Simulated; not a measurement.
Crystal: BiBrO.

```xyz
6
Lattice="3.9160 0.0000 0.0000 0.0000 3.9160 0.0000 0.0000 0.0000 8.0770" Properties=species:S:1:pos:R:3 pbc="T T T"
Bi    1.9580    0.0000    6.8331
Bi    0.0000    1.9580    1.2439
Br    1.9580    0.0000    2.8027
Br    0.0000    1.9580    5.2743
O     1.9580    1.9580    0.0000
O     0.0000    0.0000    0.0000
```

Base run:

```yaml
Program: an electronic-structure code
Functional: PBEsol
Potentials_or_basis: built-in PAW
Cutoff: 420 eV
Density_cutoff: 1680 eV
k_mesh: 5 × 5 × 3
Occupations: fermi-dirac, width 0.05 eV
Spin: spin-orbit coupling, no magnetisation
```

Its results: band gap on the k mesh 1.77 eV, indirect (least direct gap 2.02 eV); pressure 0.4 GPa; largest force 0.279 eV/Å.

The run is repeated on the same cell with these changes: functional from PBEsol to r2SCAN; cutoff from 420 eV to 500 eV; density cutoff from 1680 eV to 2000 eV. What comes out?

Band gap on the k mesh 2.24 eV, indirect (least direct gap 2.48 eV); pressure 1.8 GPa; largest force 0.176 eV/Å.

r2SCAN gives the wider gap, since meta-GGAs in the generalised Kohn-Sham scheme recover part of the derivative discontinuity.

Caveats: the PAW data sets come from PBE, with cores solved anew for the run's functional, which leaves a small shift of forces and pressure.

Not every run made on this cell is shown here.

Wall time of the runs with 6 atoms in the input: PBEsol band structure with spin-orbit coupling, 90 s on 2 threads of Intel Xeon 6975P-C (Granite Rapids); r2SCAN band structure with spin-orbit coupling, 1.7 min on 2 threads of AMD EPYC 9R45 (Zen 5). This isn't a like-for-like benchmark. The hosts were shared with other jobs. The program was a development build.
